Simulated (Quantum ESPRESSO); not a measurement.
Runs of Quantum ESPRESSO 7.5 on BP. The structure is cubic, space group F-43m (No. 216). Conventional cell: a = 4.538 Å, b = 4.538 Å, c = 4.538 Å, α = 90.00°, β = 90.00°, γ = 90.00°. P (site symmetry -43m) has 4 B at 1.97 Å as nearest neighbours. B (site symmetry -43m) is surrounded by 4 P at 1.97 Å. 

| level | smearing | share of exact exchange | q mesh for exact exchange | cutoff for exact exchange | SCF threshold | gap on the mesh (eV) |
| --- | --- | --- | --- | --- | --- | --- |
| PBE0 | fixed | 0.05 | 4 × 4 × 4 | 1904.8 eV | 1e-07 Ry | (a) |
| PBE | fermi-dirac 0.05 eV | - | - | - | 4e-10 Ry | 1.36 |
| PBE0 | fixed | 0.35 | 4 × 4 × 4 | 1904.8 eV | 1e-07 Ry | 3.46 |
| PBE0 | fixed | 0.25 | 4 × 4 × 4 | 1904.8 eV | 1e-07 Ry | 2.85 |
| PBE0 | fixed | 0.5 | 4 × 4 × 4 | 1904.8 eV | 1e-07 Ry | (b) |
| PBE0 | fixed | 0.15 | 4 × 4 × 4 | 1904.8 eV | 1e-07 Ry | 2.24 |
| PBE0 | fixed | 0.1 | 4 × 4 × 4 | 1904.8 eV | 1e-07 Ry | 1.94 |

Alike in all rows: task single point; potentials or basis SG15 PBE 1.2; no spin polarisation; cell as given; k mesh 4 × 4 × 4; cutoff (eV) 952; the mesh is coarse, so values aren't converged.

**Question.** Estimate the missing entries.

**Answer.** (a) 1.65; (b) 4.41.

Caveats: all runs use coarse meshes.

A k mesh can miss the band edges.

Wall time of the runs with 2 atoms in the input: PBE single point, 2.1 s; PBE0 single point (6 runs), 14 to 32 s each. They ran on 2 MPI ranks of Intel Xeon Platinum 8488C (Sapphire Rapids). Each time covers all that its run computed. The hosts were shared with other jobs, which can slow a run.
